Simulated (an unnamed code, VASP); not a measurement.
**MgSi, level by level in two programs**

```
Si Mg
1.0
     2.90839    0.00000    0.00000
     0.00000    2.90839    0.00000
     0.00000    0.00000    4.10343
Si Mg
1 1
Cartesian
  1.4542 1.4542 2.0517
  0.0000 0.0000 0.0000
```

Change from the starting cell: strain = 0.0.

Single points on this cell with VASP 6.6.1 and the unnamed code. Each row is one pair of runs. Alike in all rows: spin: off; smearing: fermi-dirac, width 0.05 eV; VASP's potentials, cutoff: VASP PAW PBE potentials, release 64 (Si, Mg), 520 eV; the unnamed code's potentials, cutoff: unnamed-code PAW, 420 eV.

```tsv
level	k mesh	gap on the k mesh at the Fermi level (eV), VASP	gap on the k mesh at the Fermi level (eV), the unnamed code	pressure (GPa), VASP	pressure (GPa), the unnamed code	largest component of the traceless stress (GPa), VASP	largest component of the traceless stress (GPa), the unnamed code
PBE	9 × 9 × 7	none	none	-0.1	0.1	4.35	4.31
HSE(alpha, omega)	5 × 5 × 4	?	none	?	0.3	?	2.79
PBEsol	9 × 9 × 7	none	none	-1.5	-1.5	4.18	4.14
```

Task: Fill in what VASP gave in row 2.

Result: gap on the k mesh at the Fermi level (eV): none; pressure (GPa): 0.1; largest component of the traceless stress (GPa): 2.75.

A gap of «none» marks a metal or a gap that the smearing closes.

Caveats: the k mesh is coarse (spacing up to 0.43 Å⁻¹), so the values aren't converged, least of all with exact exchange (some rows); the PAW data sets were made with another functional, which shifts forces and pressure a little (VASP); the PAW data sets come from PBE, with cores solved anew for the run's functional, which leaves a small shift of forces and pressure (unnamed code); the thresholds are loose for stress (unnamed code).

Wall times: PBE single point in the unnamed code, 0.86 s on 2 threads; PBEsol single point in the unnamed code, 1.4 s on one thread. Between them, the runs used 1 to 2 threads of various AMD EPYC, Arm Neoverse and Intel Xeon processors. The times give a sense of scale, and aren't a controlled comparison. The hosts were shared, so the times are rough. The unnamed code was a development build.
